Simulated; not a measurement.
Which YAML input does this script hand to the engine? (the DFT code, driven from Python)

The script, `lr_u_nanbo3.py`:
```python
"""Hubbard U of NaNbO3 from linear response."""

import dft as az

nanbo3 = (
    az.Lattice.of((3.906, 0.0, 0.0), (0.0, 3.906, 0.0), (0.0, 0.0, 3.906))
    .atom("Na", (0.0, 0.0, 0.0))
    .atom("Nb", (0.5, 0.5, 0.5))
    .atom("O", (0.5, 0.5, 0.0))
    .atom("O", (0.0, 0.5, 0.5))
    .atom("O", (0.5, 0.0, 0.5))
)

setup = (
    nanbo3.calculation()
    .functional("LDA")
    .kpoints(5, 5, 5)
    .occupations("fixed")
    .scf(tolerance=1e-08, max_iterations=200, extra_bands=8)
    .hubbard("Nb", "d", u_eff="linear-response")
    .band_table()
)
# within one cell the perturbed atoms see their images, so U is that of this cell
found = []


def keep(event):
    if event["event"] == "lr_u_result":
        found.append(event["data"])


outcome = setup.session().plan().execute(on_event=keep)
r = outcome.report
for orbit in found[-1]["orbits"]:
    print(f"sites {orbit['sites']}: n0 = {orbit['n0']:.3f}, chi0 = {orbit['chi0_per_ev']:.4f}/eV, chi = {orbit['chi_per_ev']:.4f}/eV, U = {orbit['u_ev']:.2f} eV")
print("cycles:", found[-1]["n_cycles"], " band edges:", r.get("band_edges_ev"))
```

Output of `python lr_u_nanbo3.py`:
```text
DeckWarning: basis.ecutwfc = 420 eV, auto-derived from the records' recommended cutoffs: set by Na (normal level)
sites [1]: n0 = 3.214, chi0 = -0.4207/eV, chi = -0.1868/eV, U = 2.98 eV
cycles: 1  band edges: [7.452134298381597, 9.543996993010497]
```
(Warnings from the package without file and line.)

`input.yaml`:
```yaml
crystal:
  lattice:
    - [3.906, 0.0, 0.0]
    - [0.0, 3.906, 0.0]
    - [0.0, 0.0, 3.906]
  atoms:
    - { symbol: Na, position: [0.0, 0.0, 0.0] }
    - { symbol: Nb, position: [0.5, 0.5, 0.5] }
    - { symbol: O, position: [0.5, 0.5, 0.0] }
    - { symbol: O, position: [0.0, 0.5, 0.5] }
    - { symbol: O, position: [0.5, 0.0, 0.5] }
kpoints:
  mp_grid:
    grid: [5, 5, 5]
hamiltonian:
  xc: lda
  hubbard:
    - { species: Nb, l: d, u_eff: linear-response }
scf:
  max_iter: 200
  n_extra_bands: 8
  convergence:
    dr2_threshold: 1.0e-08
  occupations:
    method: fixed
output:
  eigenvalues: true
```

The settings weren't tested for convergence. No spin polarisation was allowed. The starting cell is as deposited in a crystallographic database; the results hold for this polymorph, which needn't be the stable one. Gaps and levels are Kohn-Sham values on a finite set of k-points, without spin-orbit coupling. The computed U depends on the projectors, on the cell (the perturbed atoms see their images) and on the spin treatment typed in the script; a run with no .spin step is spin-unpolarised. Wall time of the script: 2.7 s on 1 thread of AMD EPYC 9R45 96-Core Processor (Zen 5), on a shared host, peak memory 0.39 GiB.

(Lines on the test bed's own set-up are left out of the output.)
